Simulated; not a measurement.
## Two inputs for Ca2TiAlSi2O9F

Cell: a Materials Project structure (computed, not necessarily an observed phase).

```
Ca Ti Al Si O F
1.0
     5.42506    0.00000    0.00000
    -1.47293    5.26797    0.00000
    -1.77707   -2.40434    6.49371
Ca Ti Al Si O F
2 1 1 2 9 1
Direct
  0.17100 0.84010 0.75570
  0.82875 0.16149 0.24437
  0.50617 0.49336 0.47818
  0.50106 0.49889 0.00419
  0.17849 0.81020 0.24471
  0.82005 0.19080 0.75685
  0.60641 0.19692 0.88454
  0.18792 0.60984 0.38528
  0.39038 0.80412 0.11470
  0.81385 0.39265 0.61860
  0.25304 0.12005 0.40772
  0.13002 0.25940 0.90800
  0.74372 0.87935 0.59865
  0.86960 0.74147 0.09027
  0.56954 0.42894 0.24652
  0.43001 0.57242 0.76172
```

Atoms are numbered from 1 in the order listed; like atoms form one site, named after its first atom.

Reference run. The numbers come from a DFT calculation (PBE, plane waves and PAW (field gradients read without the response of the frozen cores, which leaves them typically 4 to 6 % off), scalar-relativistic, 420 eV cutoff, Γ-centred 5×5×4 k-points, Fermi–Dirac smearing 0.02 eV).

(1) The input is changed as follows: `scf.algorithm`: not typed → density_mixing; `basis.ecutrho_ratio`: not typed → 6. What happens to V_zz (10²¹ V/m²) and η?

Results:

(1) 

```json
{"site": "Ca1", "atom": "1", "V_zz reference": "4.97", "η reference": "0.19", "V_zz changed": "4.97", "η changed": "0.19"}
{"site": "Ca2", "atom": "2", "V_zz reference": "5.58", "η reference": "0.44", "V_zz changed": "5.58", "η changed": "0.44"}
{"site": "Ti", "atom": "3", "V_zz reference": "2.44", "η reference": "0.69", "V_zz changed": "2.44", "η changed": "0.69"}
{"site": "Al", "atom": "4", "V_zz reference": "0.77", "η reference": "0.61", "V_zz changed": "0.77", "η changed": "0.61"}
{"site": "Si5", "atom": "5", "V_zz reference": "-1.11", "η reference": "0.91", "V_zz changed": "-1.11", "η changed": "0.91"}
{"site": "Si6", "atom": "6", "V_zz reference": "-1.24", "η reference": "0.64", "V_zz changed": "-1.24", "η changed": "0.64"}
{"site": "O8", "atom": "8", "V_zz reference": "5.62", "η reference": "0.08", "V_zz changed": "5.62", "η changed": "0.08"}
{"site": "O9", "atom": "9", "V_zz reference": "6.17", "η reference": "0.23", "V_zz changed": "6.17", "η changed": "0.23"}
{"site": "O10", "atom": "10", "V_zz reference": "5.47", "η reference": "0.05", "V_zz changed": "5.47", "η changed": "0.05"}
{"site": "O14", "atom": "14", "V_zz reference": "6.74", "η reference": "0.24", "V_zz changed": "6.75", "η changed": "0.24"}
{"site": "O15", "atom": "15", "V_zz reference": "2.10", "η reference": "0.50", "V_zz changed": "2.10", "η changed": "0.51"}
{"site": "F", "atom": "16", "V_zz reference": "7.71", "η reference": "0.67", "V_zz changed": "7.72", "η changed": "0.67"}
```

No V_zz moves by more than 0.02. The table leaves out 4 of the 16 sites, with |V_zz| up to 6.68; their tensors move by 0.01 at most along any direction. The statements above cover all sites. SCF iterations: 8 and 8.

Time and hardware: two timed runs behind this (inputs of 16 atoms) took 24 s of wall time each, on one thread of AMD EPYC 9R45 (Zen 5). Launch command: `dft run input.yaml --threads 1 --pin off --max-ram 3072MiB --backend cpu --events-out ev --progress --plain --runs-dir out`. The hosts were shared, and the program was a development build.
